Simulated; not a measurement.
# BaF₂: energy along a strain

BaF₂, Fm-3m, a = 6.200 Å (as given, not relaxed at this level: 1.3 GPa). The program: PBE, PAW, 420 eV, Γ-centred 6×6×6 mesh on 3 atoms, Gaussian smearing 0.05 eV; no spin polarisation. Cell vectors (Å): 0.000 3.100 3.100; 3.100 0.000 3.100; 3.100 3.100 0.000. The cell is strained by x per cent times the pattern (1 -1 0 0 0 0) in the order xx yy zz yz xz xy (engineering shears), with fractional coordinates held. y is the free energy over the start, V0 = 19.862 Å³/atom. Symmetry makes y even in x.

```tsv
x (%)	y (meV/atom)
-4.00	?
-2.00	2.55
0.00	0.00
0.50	0.19
1.00	0.65
1.50	1.43
2.50	3.98
3.00	5.75
3.50	7.83
```

Fit y = c2 x² + c4 x⁴ to the other rows, get the stiffness along the pattern, and predict the missing energy.

Least squares on the rows shown. y = 0.6366 x² + 0.0002078 x⁴. The clamped-ion stiffness p·C·p = 2 × 6.366 eV × 160.2 / 19.862 Å³ = 103 GPa (second derivative at the start, which stands under stress). At x = -4.00 the fit asked for gives 10.24 meV/atom. The run gave 10.22 meV/atom, so the fit is 0.02 meV/atom too high, within twice the rms miss on the fitted rows (0.01 meV/atom).

Time and hardware: 9 of the runs behind this (PBE single point; inputs of 3 atoms) took 1.3 to 2.9 s of wall time each (median 2.8 s), on one thread of Arm Neoverse V1. The hosts were shared with other jobs. The program was a development build.
